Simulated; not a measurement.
## Al2Os: strain energy, fitted

Al2Os, I4/mmm, a = 3.155 Å, c = 8.297 Å. The structure is a Materials Project entry; whether it is the stable form wasn't checked. The program: PBEsol, PAW, 420 eV, Γ-centred 12×12×4 mesh on 6 atoms, Gaussian smearing 0.02 eV; no spin polarisation. Series: uniaxial strain along a, with b, c and atoms relaxed; x is the strain in per cent. y is the free energy over the unstrained cell, V0 = 13.769 Å³/atom.

```
x (%) y (meV/atom)
 -4.5         26.75
 -3.0         11.48
 -1.5          2.78
  0.0          0.00
  1.5          2.54
  3.0             ?
  4.5         21.54
```

Fit y = c2 x² + c3 x³ to the other rows, turn c2 into a modulus, and predict the missing energy.

Least squares on the rows shown. y = 1.1920 x² − 0.028565 x³. In eV per unit strain² c2 is 11.92; this is Young's modulus along the axis (E = ½ Y V0 ε²): 2 × 11.92 × 160.2 / (13.769) = 277 GPa. At x = 3.0 the fit asked for gives 9.96 meV/atom. The run gave 9.88 meV/atom, so the fit is 0.08 meV/atom too high, a small miss on the scale of the series.

Spin–orbit coupling is left out, which can shift energies with elements as heavy as these.

Run times: 13 of the runs behind this (inputs of 6 atoms) needed 13 s to 1.7 min of wall time each (median 49 s), on one thread (processor not recorded). For example: PBEsol single point, 13 s; PBEsol cell relaxation (6 runs), 81 s to 1.7 min each. Each time covers all that its run computed. The program was a development build.
